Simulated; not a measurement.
**A plane-wave run on TlCrS$_{2}$**

Input file of the program:

```yaml
crystal:
  lattice:
    - [3.559076, 0.0, 0.0]
    - [-1.779538, 3.082252, 0.0]
    - [-1.779538, 1.027414, 7.350196]
  atoms:
    - { symbol: Tl, position: [0.1667, 0.8333, 0.5001] }
    - { symbol: S, position: [0.39, 0.61, 0.17] }
    - { symbol: Cr, position: [0.0, 0.0, 0.0] }
    - { symbol: S, position: [0.61, 0.39, 0.83] }
  symmetry: { tolerance: 0.0003 }
kpoints:
  mp_grid: { grid: [10, 10, 10], shift: [0, 0, 0] }
  band_path:
    path:
      - [0.0, 0.0, 0.0]
      - [0.0, 0.0, -0.5]
      - [-0.32030753, -0.32030753, -0.5]
      - [-0.32030753, -0.35938493, -0.17969247]
      - [-0.5, 0.0, 0.0]
      - [0.0, 0.0, 0.0]
      - [-0.33984623, -0.33984623, 0.0]
      - [-0.32030753, -0.33984623, -0.33984623]
      - [0.0, -0.5, -0.5]
      - [0.0, 0.0, 0.0]
    npoints: 6
magnetization:
  spin_polarized: false
scf:
  occupations: { method: cold, width: 0.1413 }
  lower_state_search: "off"
  max_iter: 200
hamiltonian:
  pseudopotentials: { kind: paw }
  xc: pbesol
basis:
  ecutwfc: 420
  fft_grid_basis: typed
output:
  forces: true
  stress: true
  eigenvalues: true
  bader: true
  populations: true
  elf: true
  write_potential: true
  volumetric_format: npy
  dos:
    e_range: [-12, 8]
    de: 0.05
    projected: { site_lists: { Cr: [Cr], S: [S], Tl: [Tl] } }
checkpoint:
  read: saved_state
```

The run starts from an earlier solution of this cell. 

Parts of the output:

```
SCF iter   1: F=—  Δρ=2.03e-3  dr2=4.80e-3
SCF iter   2: F=—  S|Δr|=    0.00e0  Δρ=6.70e-4  dr2=9.20e-4
SCF iter   3: F=—  S|Δr|=    0.00e0  Δρ=3.12e-4  dr2=2.79e-4
SCF iter   4: F=—  S|Δr|=    0.00e0  Δρ=1.20e-4  dr2=3.48e-5
SCF iter   5: F=—  S|Δr|=    0.00e0  Δρ=4.40e-5  dr2=2.09e-6
SCF iter   6: F=—  S|Δr|=    0.00e0  Δρ=9.11e-6  dr2=1.33e-7
SCF iter   7: F=-16415.8992 eV  S|Δr|=    0.00e0  Δρ=2.77e-6  dr2=1.09e-8
Free energy (F): -16415.8992 eV
Harris-Foulkes:  -16415.8992 eV  (|F-HF|=3.39e-9)
Internal energy: -16415.8749 eV  (E = F + TS)
E sigma→0 (E₀):  -16415.8911 eV
Entropy (-TS):   -0.0244 eV (-6.096 meV/atom)
Fermi energy:    9.5977 eV
--- Per-component energies (eV) ---
  E_band       = -249.9277
  E_kinetic    = 885.4073
  E_local      = -3178.4611  (includes V_loc(G=0)·N_el)
  E_nonlocal   = 457.3987
  E_hartree    = 1298.9419
  E_xc         = -558.2015
  E_vxc        = -492.4816  (∫ρ·V_xc dr)
  E_paw        = -12351.4133  (= ΣΔE_a)
  E_vpaw       = -519.6766  (= ΣTr[D̂ρ^β])
  E_aug_tail   = 0.0004  (compensation charges beyond the density's cutoff)
  E_ewald      = -2969.8695
  E_core_change = 0.3222  (= ΣΔE_core)
  E_smearing   = -0.0244  (= −TS)
--- Stress (GPa, compression-positive) ---
       -9.2311       0.0000       0.0000
        0.0000      -9.2311       0.0000
        0.0000       0.0000      -2.9409
  P = ⅓ Tr σ = -7.1344 GPa (-71.344 kbar)
--- Bader charges: 4 sites ---
  site symbol  charge [e]  shift [e]
     0     Tl      0.4830     0.0000
     1      S     -0.8318     0.0010
     2     Cr      1.1840     0.0021
     3      S     -0.8352     0.0010
```

Absolute energies hang on the potentials; compare differences alone.

Origin: a database entry at a rescaled volume. Caveats: no spin polarisation, so a magnetic state may lie lower.

Run time: the run behind this (4 atoms in its input) took 55 s of wall time on one thread (processor not recorded). The program was a development build.
